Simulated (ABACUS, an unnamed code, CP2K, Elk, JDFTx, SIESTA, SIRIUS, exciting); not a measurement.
# Cost and result for the band gap of GaAs

```cif
data_structure
_symmetry_space_group_name_H-M 'F-43m'
_symmetry_Int_Tables_number 216
_cell_length_a 5.6537
_cell_length_b 5.6537
_cell_length_c 5.6537
_cell_angle_alpha 90.000
_cell_angle_beta 90.000
_cell_angle_gamma 90.000
_cell_volume 180.72
loop_
_atom_site_label
_atom_site_type_symbol
_atom_site_symmetry_multiplicity
_atom_site_Wyckoff_symbol
_atom_site_fract_x
_atom_site_fract_y
_atom_site_fract_z
_atom_site_occupancy
As1 As 4 c 0.25000 0.25000 0.25000 1
Ga1 Ga 4 a 0.00000 0.00000 0.00000 1
```

| rung | level | program and potentials | cutoff (eV) | k mesh | smearing | task | spin | core time | chip | band gap (eV) | notes |
| --- | --- | --- | --- | --- | --- | --- | --- | --- | --- | --- | --- |
| GGA | PBEsol | unnamed code, PAW datasets made for the crystal | 220 | 8 × 8 × 8 | fermi-dirac 0.05 | band structure | off | 17 s | Arm Neoverse V1 | 0.45 | 9 valence electrons an atom on average |
| GGA | PBEsol | unnamed code, all-electron LAPW, inner shells corrected to Dirac's equation | - | 8 × 8 × 8 | fermi-dirac 0.05 | band structure | off | 26 s | Arm Neoverse V1 | 0.45 | - |
| GGA | PBE | CP2K, GTH_SOC_POTENTIALS As GTH-PBE-q5, Ga GTH-PBE-q13; DZVP-MOLOPT-SR-GTH basis | - | 8 × 8 × 8 | fermi-dirac 0.05 | band structure | SOC, no magnetisation | - | Arm Neoverse V1 | 0.39 | atomic basis; 9 valence electrons an atom on average; SOC added after the SCF; from the band path |
| GGA | PBE | ABACUS, PseudoDojo NC SR 0.4.1 PBE standard, plane waves | 1143 | 8 × 8 × 8 | fermi-dirac 0.05 | single point | off | - | Intel Xeon Platinum 8259CL Skylake/Cascade Lake | (a) | 14 valence electrons an atom on average |
| GGA | PBEsol | SIRIUS, all-electron FP-LAPW, apw+lo standard | - | 8 × 8 × 8 | fermi-dirac 0.05 | single point | off | - | Arm Neoverse V1 | (b) | - |
| GGA | PBE | SIESTA, files PseudoDojo sr-pbe-0.4.1-standard, DZP (energy shift 0.003 Ry; two zetas on semicore shells) | - | 8 × 8 × 8 | fermi-dirac 0.05 | band structure | off | - | Intel Xeon 6975P-C Granite Rapids | 0.66 | atomic basis; 14 valence electrons an atom on average |
| LDA | LDA | JDFTx, PseudoDojo-SR-LDA-0.4.1-standard with smoothed tails | 1088 | 8 × 8 × 8 | gaussian 0.05 | single point | off | - | Arm Neoverse V1 | 0.28 | 14 valence electrons an atom on average |
| LDA | LDA | exciting, all-electron LAPW+lo, shipped species files, valence relativity iora* | - | 8 × 8 × 8 | gaussian 0.05 | single point | off | - | Arm Neoverse V2 | 0.28 | - |
| model potential | TB-mBJ | Elk, all-electron APW+lo | - | 8 × 8 × 8 | fermi-dirac 0.05 | band structure | off | - | Intel Xeon Platinum 8488C Sapphire Rapids | 1.70 | - |
| GGA | PBE | SIESTA, files PseudoDojo fr-pbe-0.4-standard, TZP (energy shift 0.003 Ry; two zetas on semicore shells) | - | 6 × 6 × 6 | fermi-dirac 0.05 | band structure | non-collinear, zero start, SOC | - | Intel Xeon 6975P-C Granite Rapids | 0.47 | atomic basis; 14 valence electrons an atom on average |
| GGA | PBE | SIESTA, files PseudoDojo fr-pbe-0.4-standard, DZP (energy shift 0.003 Ry; two zetas on semicore shells) | - | 8 × 8 × 8 | fermi-dirac 0.05 | band structure | non-collinear, zero start, SOC | - | Arm Neoverse V1 | 0.56 | atomic basis; 14 valence electrons an atom on average |

Times are single runs on shared hosts, so they are rough; meshes, cutoffs and the tasks' sizes weigh on the time. Gaps are the least found on the k mesh or the band path, and a mesh can miss the band edges. Smearing widths are in eV. The cell comes from a database and isn't always the measured one. Meshes differ between rows, which moves values too. All levels ran on this one cell, unrelaxed unless noted. Meshes are those of the run's cell of 2 atoms unless a note names another. Runs on faulty files, with rough fits or with known faults for this quantity aren't shown.

Question: Estimate the values left out from the other rows.

Answer: (a) 0.52 eV; (b) 0.44 eV.
